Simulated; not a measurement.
Crystal: CrTe4Au.

```
Au Te Cr
1.0
     5.60790    0.00000    0.00000
     0.00000    4.04164    0.00000
    -0.14488    0.00000    7.57168
Au Te Cr
1 4 1
Cartesian
  0.0000 0.0000 0.0000
  1.6117 0.0000 2.9071
  1.0846 2.0208 6.2845
  3.8513 0.0000 4.6646
  4.3784 2.0208 1.2872
  -0.0724 2.0208 3.7858
```

The cell is a database's computed one.

- Program: an electronic-structure code
- Task: single point
- Functional: PBE
- Potentials or basis: built-in PAW
- Cutoff: 420 eV (not typed: the program's choice for these potentials)
- k mesh: 5 × 7 × 4
- Occupations: fermi-dirac, width 0.05 eV
- Spin: collinear spin, ferromagnetic start
- Starting moments: [0.0, 0.0, 0.0, 0.0, 0.0, 3.0] μB

On this cell: pressure 0.4 GPa; largest force 0.306 eV/Å; net moment 2.94 μB per cell; site moments Au +0.01; Te -0.07, -0.03; Cr +2.92 μB; band gap on the k mesh none (metal or under the smearing width).

The same run follows on a disturbed copy (atoms moved at random, drawn with an rms of 0.05 Å):

```
Au Te Cr
1.0
     5.60790    0.00000    0.00000
     0.00000    4.04164    0.00000
    -0.14488    0.00000    7.57168
Au Te Cr
1 4 1
Cartesian
  0.0142 -0.0214 0.0522
  1.5876 -0.0446 2.9175
  1.1083 2.0166 6.2941
  3.8945 0.0656 4.6423
  4.3755 2.0332 1.2737
  -0.0839 2.0145 3.8128
```

Task: What does the disturbed cell give?

Result: The energy (extrapolated to zero smearing) moves by +5.8 meV/atom; pressure 0.5 GPa; largest force 0.625 eV/Å; net moment 2.91 μB per cell; site moments Au +0.01; Te -0.06, -0.03; Cr +2.85 μB; band gap on the k mesh none (metal or under the smearing width).

Forces on the atoms (eV/Å):
```
Au   0.221  0.322 -0.351
Te  -0.051  0.175 -0.012
Te  -0.018 -0.111 -0.150
Te  -0.131 -0.317  0.186
Te  -0.189 -0.229  0.550
Cr   0.168  0.160 -0.224
```

Stress tensor (GPa, compression positive):
```
 0.31  0.65 -0.51
 0.65  1.23 -0.59
-0.51 -0.59 -0.01
```

Caveats: a cell with one magnetic atom can't hold antiferromagnetic order, which such compounds often take.

Run times: of two timed runs behind this (PBE single point; inputs of 6 atoms), the shorter took 42 s of wall time and the longer 2.1 min, on 2 threads of Arm Neoverse V2. Launch command: `dft run input.yaml --threads 2 --pin off --max-ram 5120MiB --backend cpu --events-out ev --progress --plain --runs-dir out`. The hosts were shared, so the times are rough. The program was a development build.
